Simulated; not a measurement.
Crystal: YSb.

```
Sb Y
1.0
     0.00000    3.09500    3.09500
     3.09500    0.00000    3.09500
     3.09500    3.09500    0.00000
Sb Y
1 1
Direct
  0.00000 0.00000 0.00000
  0.50000 0.50000 0.50000
```

Base run:

* Program: an electronic-structure code
* Functional: PBEsol
* Potentials or basis: all-electron LAPW, non-relativistic
* Cutoff: 183 eV
* Density cutoff: 731 eV
* Basis error allowed: 0.001 eV/atom
* k mesh: 8 × 8 × 8
* Occupations: fermi-dirac, width 0.05 eV
* Spin: no spin polarisation

Its results: pressure -1.2 GPa.

Problem. After a change of settings the same cell gave: pressure -2.1 GPa. Which change was it?
A. functional from PBEsol to BLYP; potentials or basis from all-electron LAPW, non-relativistic to all-electron LAPW, scalar-relativistic
B. functional from PBEsol to LDA; potentials or basis from all-electron LAPW, non-relativistic to all-electron LAPW, scalar-relativistic
C. potentials or basis from all-electron LAPW, non-relativistic to all-electron LAPW, inner shells corrected to Dirac's equation

Solution. C.

Caveats: relativity is left out, which matters for the heavier elements (some runs).

Not every run made on this cell is shown here.

Wall time of the runs with 2 atoms in the input: LDA band structure, 8.5 s; BLYP band structure, 8.8 s; PBEsol band structure (5 runs), 11 to 14 s each. They ran on one thread of Arm Neoverse V2. Each time covers all that its run computed. The hosts were shared, so the times are rough. The program was a development build.
